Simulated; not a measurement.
**GaHCl2 — Cl-37 nuclear quadrupole resonance**

Cell: a computed structure from the Materials Project (it need not be an observed phase).

Space group C2/c (No. 15); a = 6.3512, b = 12.0119, c = 10.0317 Å, β = 91.92°.

| site | Wyckoff | site symmetry | x | y | z |
| --- | --- | --- | --- | --- | --- |
| Ga | 8f | 1 | 0.1949 | 0.1321 | 0.5770 |
| H | 8f | 1 | 0.3656 | 0.0563 | 0.6353 |
| Cl9 | 8f | 1 | 0.8572 | 0.1112 | 0.5847 |
| Cl13 | 8f | 1 | 0.2557 | 0.1825 | 0.3577 |

One atom of each set is listed; the run and its k-mesh use a cell of 16 atoms with edges of 6.79, 6.79, 10.03 Å.

Level of theory: DFT, PBE, plane waves and PAW, scalar-relativistic, 420 eV cutoff, Γ-centred 5×5×3 k-points, Fermi–Dirac smearing 0.02 eV.

Cl-37: I = 3/2, Q = -63.93 mb (year-2017 value). Static lattice, zero field.

Sites with a gradient: Cl9 (4 atoms; 1 Ga at 2.16 Å); Cl13 (4 atoms; 2 Ga at 2.33–2.34 Å, angle 90°).

Problem. The simulated spectrum has lines at 11.5, 14.3 MHz. Sort them into the sets that belong together, and say which site each set most likely comes from.

Solution. For I = 3/2 there is one line, ν = (|C_Q|/2)(1 + η²/3)^½. Cl9: 14.3 MHz (|C_Q| = 28.6 MHz, η = 0.16). Cl13: 11.5 MHz (|C_Q| = 22.5 MHz, η = 0.36).

The sites follow from the calculation. At Cl13 V_zz stands upright on the plane of its two bonds (within 1°). At Cl9 V_zz points along its bond to Ga (within 2°). Like point charges on the first shell alone (each adding as 1/d³) would give the same order.

Hardware: 1 thread of Arm Neoverse V1 (aarch64; 8 cores open to the job, memory cap 2.5 GiB, no GPU), a shared host with a load of 0.5 a core. Wall time 55 s, CPU time 55 s, peak memory 0.85 GiB.
